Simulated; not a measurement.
## Fe: checking an input

The cell (1 atom) is Fe as a measured crystal structure (space group Im-3m). The computed pressure is over 10 GPa in size, so the cell is far from the computed equilibrium volume. Source: COD entry 9013474; the sample's temperature and pressure aren't taken into account, and it need not be the stable phase.

Theory: development build ahead of 0.2.0, DFT, PBEsol, PAW, plane waves, scalar-relativistic.

```yaml
crystal:
  lattice:
    - [-1.439, 1.439, 1.439]
    - [1.439, -1.439, 1.439]
    - [1.439, 1.439, -1.439]
  atoms:
    - { symbol: Fe, position: [0.0, 0.0, 0.0], spin: 4.0 }
magnetization:
  spin_polarized: true
hamiltonian:
  xc: pbesol
  pseudopotentials: { kind: paw }
basis:
  ecutwfc: 420
kpoints:
  mp_grid: { grid: [12, 12, 12] }
scf:
  occupations: { method: gaussian, width: 0.1 }
  lower_state_search: "off"
  n_extra_bands: 1
  max_iter: 50
output:
  forces: true
  stress: true
```

With one magnetic atom in the cell its copies can only be parallel; orders in a larger cell may lie lower. Only one magnetic start was run, with no search, so the state need not be the lowest.

Command:
```sh
dft run input.yaml --threads 2 --pin off --max-ram 5120MiB --backend cpu --events-out ev --progress --plain --runs-dir out
```

Machine: 2 threads of Intel(R) Xeon(R) 6975P-C (Granite Rapids) (shared host).

Problem. Does the program run this input?

Solution. No, it refuses it: inconsistent input (scf.n_extra_bands): n_bands = 9 cannot host the net starting moment |Σ_I m_I| = 4.0000 μB: with N_el = 16 the majority spin channel must hold (N_el + |M|)/2 = 10.0000 electrons at no more than one per band — at least 10 bands (9 bands cap the reachable moment at 2·n_bands − N_el = 2.0000 μB) [...]

Problem. What has to change?

Solution. The setting at fault is “1 band beyond the filled ones”: with Gaussian smearing of 0.1 eV and the automatic number of bands the same cell converges in 8 iterations, spin-polarised, site moments Fe1 2.33 μB, total 2.28 μB per cell, no gap on the k-mesh. Changes that cure it: 12 bands beyond the filled ones (9 iterations).
